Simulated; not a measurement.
Runs of the program on WS2 (Tungstenite). The structure is hexagonal, space group P6_3/mmc (No. 194). Conventional cell: a = 3.180 Å, b = 3.180 Å, c = 12.500 Å, α = 90.00°, β = 90.00°, γ = 120.00°. W (site symmetry -6m2) is surrounded by 6 S at 2.41 Å. S (site symmetry 3m) has 3 W at 2.41 Å as nearest neighbours.

```tsv
task	level	potentials or basis	cell	k mesh	cutoff (eV)	points for each segment of the path	gap on the mesh (eV)	pressure (GPa)	relaxed volume (Å³/atom)	largest force (eV/Å)
band structure	BLYP	built-in PAW	as given	10 × 10 × 3	420	14	(c)	9.5	-	0.53
relaxation of cell and atoms	PBEsol	built-in PAW	relaxed	10 × 10 × 3	420	-	1.17	0.0	(b)	-
relaxation of cell and atoms	rPW86-PBE	built-in PAW	relaxed	10 × 10 × 3	420	-	1.47	0.0	21.34	-
single point	PBE	built-in PAW	as given	17 × 17 × 4	420	-	1.04	2.3	-	(a)
```

Alike in all rows: no spin polarisation; smearing fermi-dirac 0.05 eV.

Problem. Fill in the values left out.

Solution. (a) 0.13; (b) 18.14; (c) 1.13.

Caveats: spin-orbit coupling is left out, which moves the levels of the heavy elements; this functional lacks dispersion, which binds the layers, so the pressure and a relaxed spacing across them are unreliable (some runs); the PAW data sets come from PBE, with cores solved anew for the run's functional, which leaves a small shift of forces and pressure (some runs); odd divisions of the mesh miss points on the zone boundary, where band edges often lie, so the gap on the mesh can be too wide (some runs); the plane-wave basis is chosen anew once the cell has moved, so the energies of steps on either side of that aren't comparable (some runs); the k mesh misses the band edges, so the gap on the mesh is wider than the one along the path (some runs); the volume moved by over 15 % (some runs).

A k mesh can miss the band edges, and the runs leave out spin-orbit coupling on W.

Wall times with 6 atoms in the input: PBE single point, 7 s; BLYP band structure, 9 s; PBEsol cell relaxation, 13 s; rPW86-PBE cell relaxation, 26 s. They ran on 2 threads of Arm Neoverse V2. Launch command: `dft run input.yaml --threads 2 --pin off --max-ram 5120MiB --backend cpu --events-out ev --progress --plain --runs-dir out`. Each time covers all that its run computed. The hosts were shared with other jobs. The program was a development build.
